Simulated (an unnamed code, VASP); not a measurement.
# Li2CoCl4: VASP beside the unnamed code, part 2 of 3

Wanted: the spread between two codes on one cell, functional and k mesh.

VASP 6.6.1 and the unnamed code.

So far: The starting structure; VASP: relaxation of cell and atoms, r2SCAN with rVV10.

### 2. VASP: relaxation of cell and atoms, r2SCAN with rVV10 (continued)

Level of this step: r2SCAN with rVV10, spin-polarised from a ferromagnetic start (one magnetic atom a cell); plane waves and PAW (Li_sv, Co, Cl) (VASP).

OUTCAR, selected parts (step 2):

```text
ion  position               nearest neighbor table
   1  0.500  0.000  0.500-   4 2.46   6 2.46   5 2.55   7 2.55   5 2.55   7 2.55
   2  0.000  0.500  0.500-   4 2.46   6 2.46   5 2.55   7 2.55   5 2.55   7 2.55
   3  0.000  0.000  0.000-   5 2.30   7 2.30   6 2.44   4 2.44   4 2.44   6 2.44
   4  0.771  0.771  0.500-   3 2.44   3 2.44   1 2.46   2 2.46
   5  0.766  0.234  0.000-   3 2.30   2 2.55   1 2.55   1 2.55   2 2.55
   6  0.229  0.229  0.500-   3 2.44   3 2.44   1 2.46   2 2.46
   7  0.234  0.766  0.000-   3 2.30   2 2.55   1 2.55   1 2.55   2 2.55

  LATTYP: Found a base centered orthorhombic cell.
 ALAT       =     7.2384434800
 B/A-ratio  =     1.3581836768
 C/A-ratio  =     0.4958911526

 Subroutine GETGRP returns: Found  8 space group operations
 (whereof  8 operations were pure point group operations)

The static configuration has the point symmetry D_2h.

 Found     28 irreducible k-points:

   k-points           NKPTS =     28   k-points in BZ     NKDIM =     28   number of bands    NBANDS=     34

   dimension x,y,z NGX =    54 NGY =   54 NGZ =   32
   dimension x,y,z NGXF=   108 NGYF=  108 NGZF=   64

   ENCUT  =  700.0 eV  51.45 Ry    7.17 a.u.  13.17 13.17  7.74*2*pi/ulx,y,z

   NELECT =      43.0000    total number of electrons

 k-points in reciprocal lattice and weights: Automatic mesh
   0.00000000  0.00000000  0.00000000       0.010
   0.25000000  0.00000000  0.00000000       0.042
   0.50000000  0.00000000  0.00000000       0.021
   0.25000000  0.25000000  0.00000000       0.021
   0.50000000  0.25000000  0.00000000       0.042
  -0.25000000  0.25000000  0.00000000       0.021
   0.50000000  0.50000000  0.00000000       0.010
   0.00000000  0.00000000  0.16666667       0.021
   0.25000000  0.00000000  0.16666667       0.083
[...]
-0.25000000  0.25000000  0.50000000       0.021
   0.50000000  0.50000000  0.50000000       0.010

 average (electrostatic) potential at core
       1 -65.6560       2 -65.6560       3 -90.8820       4 -95.9113       5 -95.4805
       6 -95.9113       7 -95.4805

 E-fermi :   2.6950

 spin component 1
 k-point     1 :       0.0000    0.0000    0.0000
  band No.  band energies     occupation
    ...
     19       0.7071      1.00000
     20       0.8392      1.00000
     21       1.0156      1.00000
     22       1.5555      1.00000
     23       1.8130      1.00000
     24       7.1876      0.00000
     25       8.5382      0.00000
     26       8.6359      0.00000
     27       9.1260      0.00000
     28      10.0997      0.00000
    ...

 k-point     2 :       0.2500    0.0000    0.0000
  band No.  band energies     occupation
    ...
     19       0.6087      1.00000
     20       0.8246      1.00000
     21       0.9633      1.00000
     22       1.5439      1.00000
     23       1.6991      1.00000
     24       7.7375      0.00000
     25       8.7549      0.00000
     26       9.2278      0.00000
     27       9.3776      0.00000
     28      10.5520      0.00000
    ...

 k-point     3 :       0.5000    0.0000    0.0000
  band No.  band energies     occupation
    ...
     19       0.6046      1.00000
     20       0.7675      1.00000
     21       0.8884      1.00000
     22       1.5398      1.00000
     23       1.6330      1.00000
     24       8.4422      0.00000
     25       8.9152      0.00000
     26       9.4896      0.00000
     27       9.8832      0.00000
     28      11.1033      0.00000
    ...

 k-point     4 :       0.2500    0.2500    0.0000
  band No.  band energies     occupation
    ...
     19       0.5831      1.00000
     20       0.8974      1.00000
     21       0.9147      1.00000
     22       1.5319      1.00000
     23       1.5416      1.00000
     24       8.3609      0.00000
     25       9.3194      0.00000
     26       9.6022      0.00000
     27       9.6151      0.00000
     28      10.7763      0.00000
    ...

 k-point     5 :       0.5000    0.2500    0.0000
  band No.  band energies     occupation
    ...
     19       0.5954      1.00000
     20       0.8752      1.00000
     21       0.9074      1.00000
     22       1.3423      1.00000
     23       1.5405      1.00000
     24       8.5432      0.00000
     25       9.5112      0.00000
     26       9.7126      0.00000
     27      10.1703      0.00000
     28      10.9522      0.00000
    ...

 k-point     6 :      -0.2500    0.2500    0.0000
  band No.  band energies     occupation
    ...
     19       0.5946      1.00000
     20       0.9084      1.00000
     21       0.9484      1.00000
     22       1.4414      1.00000
     23       1.5479      1.00000
     24       7.8873      0.00000
     25       9.2162      0.00000
     26       9.3242      0.00000
     27       9.5265      0.00000
     28      10.3569      0.00000
    ...

  Total        0.0023633      0.0256944     -0.0243761      0.0000000      0.0000000      0.0000000
  in kB        0.0298194      0.3242038     -0.3075706      0.0000000      0.0000000      0.0000000
  external PRESSURE =       0.0154842 kB  Pullay stress =       0.0000000 kB

  energy-cutoff  :      700.00
  volume of cell :      126.98
      direct lattice vectors                 reciprocal lattice vectors
     3.541375921 -5.129066741  0.000000000     0.141188061 -0.097483621  0.000000000
     3.541375921  5.129066741  0.000000000     0.141188061  0.097483621  0.000000000
     0.000000000  0.000000000  3.495347509     0.000000000  0.000000000  0.286094586

 POSITION                                       TOTAL-FORCE (eV/Angst)
 -----------------------------------------------------------------------------------
      1.77069     -2.56453      1.74767         0.000000      0.000000      0.000000
      1.77069      2.56453      1.74767         0.000000      0.000000      0.000000
      0.00000     -0.00000      0.00000         0.000000      0.000000      0.000000
      5.41260      0.00000      1.74767        -0.001524      0.000000     -0.000000
      3.54138     -2.65545      0.00000         0.000000     -0.009701      0.000000
      1.67015      0.00000      1.74767         0.001524      0.000000      0.000000
      3.54138      2.65545      0.00000         0.000000      0.009701      0.000000
 -----------------------------------------------------------------------------------
    total drift:                               -0.000000     -0.000000      0.000000

  FREE ENERGIE OF THE ION-ELECTRON SYSTEM (eV)
  ---------------------------------------------------
  free  energy   TOTEN  =       -52.1870930333 eV

  energy  without entropy=      -52.1870705294  energy(sigma->0) =      -52.18708178

 reached required accuracy - stopping structural energy minimisation

 total charge
# of ion       s       p       d       tot
------------------------------------------
    1        2.006   0.011   0.000   2.017
    2        2.006   0.011   0.000   2.017
    3        0.291   0.333   7.067   7.690
    4        1.605   3.574   0.000   5.180
    5        1.599   3.614   0.000   5.213
    6        1.605   3.574   0.000   5.180
    7        1.599   3.614   0.000   5.213
--------------------------------------------------
tot         10.711  14.731   7.067  32.509

 magnetization (x)
# of ion       s       p       d       tot
------------------------------------------
    1       -0.000  -0.000   0.000  -0.000
    2       -0.000  -0.000   0.000  -0.000
    3        0.020   0.014   2.575   2.609
    4        0.008   0.109   0.000   0.117
    5        0.003   0.031   0.000   0.034
    6        0.008   0.109   0.000   0.117
    7        0.003   0.031   0.000   0.034
--------------------------------------------------
tot          0.042   0.294   2.575   2.911

[... 6 further parts left out ...]
```

CONTCAR:

```
Li2CoCl4
   1.00000000000000
     3.5413759208076359   -5.1290667412624185    0.0000000000000000
     3.5413759208076359    5.1290667412624185    0.0000000000000000
     0.0000000000000000    0.0000000000000000    3.4953475091301223
  Li              Co              Cl
     2     1     4
Direct
     0.5000000000000000    0.0000000000000000    0.5000000000000000
     0.0000000000000000    0.5000000000000000    0.5000000000000000
     0.0000000000000000    0.0000000000000000    0.0000000000000000
     0.7641947015577821    0.7641947015577821    0.5000000000000000
     0.7588628188180367    0.2411371811819636    0.0000000000000000
     0.2358052984422179    0.2358052984422179    0.5000000000000000
     0.2411371811819636    0.7588628188180367    0.0000000000000000
```

The cell holds one magnetic atom, so no antiferromagnetic order fits into it. Experiment finds antiferromagnetic order in this phase (below 6.8 K, arxiv:2307.06899), so this ferromagnetic run describes another state. The run keeps the 8 symmetry operations of its start, so it cannot find a distortion of lower symmetry.

What the underlying runs cost (cell relaxation, r2SCAN+rVV10, spin-polarised, Li2CoCl4, 7 atoms, k-mesh 4×4×6), on shared hosts:

| program | cutoff | hardware | wall time |
| --- | --- | --- | --- |
| VASP | 700 eV | 8 MPI ranks of Intel Xeon 6975P-C (Granite Rapids) | not given |
| unnamed code | 500 eV | 4 threads of Arm Neoverse N1 | 2.9 min |

[end of part 2 of 3]

[Lines on the potential files, build, host, timing and source positions are cut from VASP's logs without a mark.]

[Logs are printed without paths, hosts, clocks, repeated set-up lines and the standing remarks that a program may print on its own settings, such as how far it seeks lower states.]

[Hosts, paths, dates, database ids (printed as entryN), source tags and the programs' standing remarks are cut or masked in the printed files.]
